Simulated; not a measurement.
# NbRh (P4/mmm): reference runs

How does NbRh come out in PBEsol? The cell is run as given and disturbed.

Program: an electronic-structure code. These are calculated values, not measurements. Logs are shortened: lines on timing, memory, paths and dates and some standing lists are left out, and cuts for length are marked.

### 1 The crystal as given

The structure is tetragonal, space group P4/mmm (No. 123). The conventional cell has a = 2.842 Å, b = 2.842 Å, c = 3.809 Å, α = 90.00°, β = 90.00°, γ = 90.00°. Rh (site symmetry 4/mmm) is surrounded by 8 Nb at 2.77 Å and 4 Rh at 2.84 Å. Around Nb (site symmetry 4/mmm) lie 8 Rh at 2.77 Å and 4 Nb at 2.84 Å.

### 2 Single point, PBEsol

File input.yaml:

```yaml
crystal:
  lattice:
    - [2.842, 0.0, 0.0]
    - [0.0, 2.842, 0.0]
    - [0.0, 0.0, 3.809]
  atoms:
    - { symbol: Rh, position: [0.5, 0.5, 0.5] }
    - { symbol: Nb, position: [0.0, 0.0, 0.0] }
hamiltonian:
  xc: pbesol
  pseudopotentials: { kind: paw }
kpoints:
  mp_grid: { grid: [9, 9, 7] }
scf:
  occupations: { method: fermi_dirac, width: 0.05 }
output:
  forces: true
  stress: true
  eigenvalues: true
```

Potentials or basis: built-in PAW.

The run is started by

```console
> dft run input.yaml --threads 2 --pin off --max-ram 5632MiB --backend cpu --events-out ev --progress --plain --runs-dir out
```

Log:

```text
Warning: RAYON_NUM_THREADS=2 ignored (pool sized by the plan → 2); use --threads N
Engine: dft, x86_64-unknown-linux-gnu
Pseudopotentials: kind: paw
Pseudopotential: Rh, paw, valence charge 17, recommended cutoff 420 eV (normal), Rh.paw
Pseudopotential: Nb, paw, valence charge 13, recommended cutoff 420 eV (normal), Nb.paw
Functional definition: PBEsol
  exchange = pbesol_x
  correlation = pbesol_c
Crystal: 2 atoms, lattice volume = 30.765 Å³
Basis set: ecut = 420 eV, 617 PW (Γ), exchange–correlation on 40×40×54 points (8 copies of the dense FFT grid, shifted against one another)
Bands: 19, of which v1, the nominal top of the filled ones, is band 15 counted from 1 (14 counted from 0)
Symmetry: 16 space group operations
Space group: P4/mmm (ITA 123), of the structure as read, at distance tolerance 3.1e-5 Å
k-points: 60 of 567
Non-local potential: Rh, projectors of the file, l = 0: 3, l = 1: 2, l = 2: 2, l = 3: 1
Non-local potential: Nb, projectors of the file, l = 0: 3, l = 1: 2, l = 2: 2, l = 3: 1
PAW form: soft (Blöchl's): semilocal exchange-correlation on the pseudo side does not see the compensation charge
PAW frozen core: Rh, regenerated for the run's functional, and the local potential with it (the file was generated under x = pbe(κ = 0.804, μ = 0.2195149727645171), c = pbe(β = 0.06672455060314922))
PAW frozen core: Nb, regenerated for the run's functional, and the local potential with it (the file was generated under x = pbe(κ = 0.804, μ = 0.2195149727645171), c = pbe(β = 0.06672455060314922))
PAW one-centre angular grid: Rh, 590 points (default); XC on 64 Gauss nodes
PAW one-centre angular grid: Nb, 590 points (default); XC on 64 Gauss nodes
Initial density: superposition of atomic densities (neutral atoms: chi_scale 0, normalization atom), corrected by the library's trained network
Initial wavefunctions: pseudopotential atomic-orbital guess
Functional: x = pbesol(κ = 0.804, μ = 0.12345679012345678), c = pbesol(β = 0.046)
SCF iter   1: F=—  HF=-10835.057801 eV  |F-HF|=—  |Δ(HF+E_count)|=         —  Δρ=4.99e-3  dr2=6.13e-3  ethr=1.77e-3  ⟨swp⟩=4.5  Hψ=4667  notcnv=0
preconditioner: auto → none  [metal: Δε(μ)=0.085 eV  Ē_g=5.310 eV  σ=0.050 eV  W_gap=0.40  n_scr=6 (ndim 8)  ℏωp=25.0 eV  f_vac=0.000  D(μ)=1.46/eV (n_scr^D=14)  sad-step TF]
SCF iter   2: F=—  HF=-10835.058558 eV  |F-HF|=—  |Δ(HF+E_count)|=   7.57e-4  Δρ=3.20e-3  dr2=4.02e-3  ethr=2.04e-5  ⟨swp⟩=2.0  Hψ=1964  notcnv=0
SCF iter   3: F=—  HF=-10835.057932 eV  |F-HF|=—  |Δ(HF+E_count)|=   6.26e-4  Δρ=4.50e-4  dr2=4.66e-5  ethr=1.34e-5  ⟨swp⟩=1.7  Hψ=1263  notcnv=0
SCF iter   4: F=—  HF=-10835.057931 eV  |F-HF|=—  |Δ(HF+E_count)|=   8.84e-7  Δρ=1.44e-4  dr2=7.97e-6  ethr=1.55e-7  ⟨swp⟩=2.0  Hψ=2024  notcnv=0
iter 5 did not close the SCF: its close was put off for the readings that it lacked (scf_convergence_deferred on its scf_iter line)
SCF iter   5: F=-10835.057930 eV  HF=-10835.057930 eV  |F-HF|=4.58e-8  |Δ(HF+E_count)|=   9.96e-7  Δρ=2.40e-5  dr2=9.08e-8  ethr=2.66e-8  ⟨swp⟩=2.4  Hψ=1885  notcnv=0
SCF iter   6: F=-10835.057930 eV  HF=-10835.057930 eV  |F-HF|=2.33e-9  |Δ(HF+E_count)|=   1.94e-8  Δρ=4.92e-6  dr2=3.70e-9  ethr=3.03e-10  ⟨swp⟩=2.4  Hψ=4086  notcnv=0
SCF 1 converged in 6 iterations: F = -10835.057930 eV  dr2 = 3.70e-9
SCF converged after 6 iterations
Free energy (F): -10835.057930 eV
Harris-Foulkes:  -10835.057930 eV  (|F-HF|=2.33e-9)
Internal energy: -10835.045668 eV  (E = F + TS)
E sigma→0 (E₀):  -10835.051799 eV
Entropy (-TS):   -0.012263 eV (-6.131 meV/atom)
Fermi energy:    20.508767 eV
--- Per-component energies (eV) ---
  E_band       = -152.135612
  E_kinetic    = 970.020780
  E_local      = -2369.340126  (includes V_loc(G=0)·N_el)
  E_nonlocal   = 476.942817
  E_hartree    = 821.350020
  E_xc         = -396.210248
  E_vxc        = -491.941061  (∫ρ·V_xc dr)
  E_paw        = -6541.468912  (= ΣΔE_a)
  E_vpaw       = -380.520608  (= ΣTr[D̂ρ^β])
  E_aug_tail   = 0.000828  (compensation charges beyond the density's cutoff)
  E_ewald      = -3796.805736
  E_core_change = 0.464909  (= ΣΔE_core)
  E_smearing   = -0.012263  (= −TS)
  E_closure    = -0.000000  (closes the sum)
  Σ components = -10835.057930   (vs F -10835.057930, Δ=0.00e0)
--- Forces (eV/Å), atoms counted from 1 ---
  atom   1  Rh     0.00000000    -0.00000000     0.00000000
  atom   2  Nb    -0.00000000     0.00000000     0.00000000
  max |Σ_I F_I| component: 8.03e-29 eV/Å
--- Stress (GPa, compression-positive) ---
       -2.206968       0.000000       0.000000
        0.000000      -2.206968       0.000000
        0.000000       0.000000       1.280272
  P = ⅓ Tr σ = -1.0446 GPa (-10.446 kbar)
--- Band table (eV; the first three rows and the last of 60) ---
  k-point 0: bands = ["-57.8768", "-34.2135", "-25.8569", "-25.6637", "-25.6637", "-10.3189", "-9.7890", "-9.7890", "13.3924", "14.9988", "15.4836", "18.2540", "18.2540", "19.5886", "19.8303", "21.7338", "24.7119", "24.7119", "24.9415"]
  k-point 1: bands = ["-57.8768", "-34.2144", "-25.8545", "-25.6634", "-25.6634", "-10.3385", "-9.7904", "-9.7904", "13.6929", "15.1762", "15.6037", "18.3628", "18.3628", "19.3452", "19.8608", "21.4060", "24.2369", "24.2369", "24.2524"]
  k-point 2: bands = ["-57.8766", "-34.2165", "-25.8491", "-25.6628", "-25.6628", "-10.3823", "-9.7935", "-9.7935", "14.5131", "15.6275", "15.9336", "18.6479", "18.6479", "18.7539", "19.9319", "20.4470", "22.8923", "23.2882", "23.2882"]
  k-point 59: bands = ["-57.8403", "-33.9905", "-25.8606", "-25.8600", "-25.8132", "-10.6344", "-10.6336", "-10.1806", "16.3917", "16.7927", "17.1343", "17.2483", "18.6783", "18.7774", "19.5112", "21.1125", "23.3224", "25.9991", "28.9978"]
```

Wall time 0.59 s (2 threads of Intel Xeon 6975P-C (Granite Rapids), shared host); peak memory 0.36 GiB.

Results:

- Free energy: -10835.0579 eV
- Pressure: -1.0 GPa
- Band gap on the k mesh: none (metal or under the smearing width)

Stress tensor (GPa, compression positive):
```
-2.21  0.00  0.00
 0.00 -2.21  0.00
 0.00  0.00  1.28
```

Caveat: the PAW data sets come from PBE, with cores solved anew for the run's functional, which leaves a small shift of forces and pressure.

### 3 Single point, PBEsol (atoms moved at random, drawn with an rms of 0.05 Å)

input.yaml: that of step 2 with these lines changed.

```diff
@@ -6,4 +6,4 @@
   atoms:
-    - { symbol: Rh, position: [0.5, 0.5, 0.5] }
-    - { symbol: Nb, position: [0.0, 0.0, 0.0] }
+    - { symbol: Rh, position: [0.497965, 0.493999, 0.500078] }
+    - { symbol: Nb, position: [-0.001139, 0.014327, -0.017268] }
 hamiltonian:
```

Potentials or basis: built-in PAW.

The run is started by

```console
> dft run input.yaml --threads 2 --pin off --max-ram 5632MiB --backend cpu --events-out ev --progress --plain --runs-dir out
```

Log:

```text
Warning: RAYON_NUM_THREADS=2 ignored (pool sized by the plan → 2); use --threads N
[... 7 set-up lines as earlier in the session ...]
Crystal: 2 atoms, lattice volume = 30.765 Å³
Basis set: ecut = 420 eV, 617 PW (Γ), exchange–correlation on 40×40×54 points (8 copies of the dense FFT grid, shifted against one another)
Bands: 19, of which v1, the nominal top of the filled ones, is band 15 counted from 1 (14 counted from 0)
Symmetry: 1 space group operations
Space group: P1 (ITA 1), of the structure as read, at distance tolerance 3.1e-5 Å
k-points: 284 of 567 (time reversal used)
[... 7 set-up lines as earlier in the session ...]
[... 14 lines left out ...]
Harris-Foulkes:  -10835.033023 eV  (|F-HF|=6.37e-8)
Internal energy: -10835.021195 eV  (E = F + TS)
E sigma→0 (E₀):  -10835.027109 eV
Entropy (-TS):   -0.011828 eV (-5.914 meV/atom)
Fermi energy:    20.518315 eV
--- Per-component energies (eV) ---
  E_band       = -152.230281
  E_kinetic    = 970.214662
  E_local      = -2373.770904  (includes V_loc(G=0)·N_el)
  E_nonlocal   = 477.001992
  E_hartree    = 823.445370
  E_xc         = -396.256901
  E_vxc        = -492.003196  (∫ρ·V_xc dr)
  E_paw        = -6541.500416  (= ΣΔE_a)
  E_vpaw       = -380.566237  (= ΣTr[D̂ρ^β])
  E_aug_tail   = 0.000831  (compensation charges beyond the density's cutoff)
  E_ewald      = -3794.620738
  E_core_change = 0.464909  (= ΣΔE_core)
  E_smearing   = -0.011828  (= −TS)
  E_closure    = 0.000000  (closes the sum)
  Σ components = -10835.033023   (vs F -10835.033023, Δ=0.00e0)
--- Forces (eV/Å), atoms counted from 1 ---
  atom   1  Rh     0.01147763     0.25566462    -0.53920454
  atom   2  Nb    -0.01147771    -0.25566471     0.53883406
  max |Σ_I F_I| component: 3.70e-4 eV/Å
--- Stress (GPa, compression-positive) ---
       -1.495377       0.002335      -0.024341
        0.002335      -1.589476      -0.545160
       -0.024341      -0.545160       1.820925
  P = ⅓ Tr σ = -0.4213 GPa (-4.213 kbar)
--- Band table (eV; the first three rows and the last of 284) ---
  k-point 0: bands = ["-57.8813", "-34.2091", "-25.8615", "-25.6696", "-25.6695", "-10.3155", "-9.7862", "-9.7859", "13.3974", "14.9948", "15.4687", "18.2415", "18.2594", "19.5877", "19.8162", "21.6986", "24.6795", "24.7128", "24.9421"]
  k-point 1: bands = ["-57.8813", "-34.2100", "-25.8591", "-25.6694", "-25.6692", "-10.3351", "-9.7876", "-9.7873", "13.6976", "15.1708", "15.5854", "18.3497", "18.3643", "19.3497", "19.8455", "21.3697", "24.2256", "24.2408", "24.3127"]
  k-point 2: bands = ["-57.8811", "-34.2120", "-25.8537", "-25.6688", "-25.6686", "-10.3788", "-9.7908", "-9.7903", "14.5170", "15.6190", "15.9053", "18.5623", "18.6333", "18.8514", "19.9129", "20.4116", "22.9461", "23.2978", "23.3130"]
  k-point 283: bands = ["-57.8607", "-34.0866", "-25.8830", "-25.8329", "-25.6763", "-10.7476", "-10.2310", "-9.8186", "16.2585", "16.6348", "17.1389", "17.6943", "18.2582", "18.9227", "20.0318", "20.2187", "22.1105", "23.5271", "23.9372"]
```

It took 2.9 s on 2 threads of Intel Xeon 6975P-C (Granite Rapids), shared host; peak memory 0.51 GiB.

What came out:

```
Free energy            : -10835.0330 eV
Pressure               : -0.4 GPa
Largest force          : 0.597 eV/Å
Band gap on the k mesh : none (metal or under the smearing width)
```

Forces on the atoms (eV/Å):
```
Rh   0.011  0.256 -0.539
Nb  -0.011 -0.256  0.539
```

Levels at points of the mesh, in eV from the Fermi level:
```tsv
k point	band 13	band 14	band 15	band 16	band 17	band 18
(0.00, 0.00, 0.00)	-2.26	-0.93	-0.70	1.18	4.16	4.19
```

Caveat: the PAW data sets come from PBE, with cores solved anew for the run's functional, which leaves a small shift of forces and pressure.
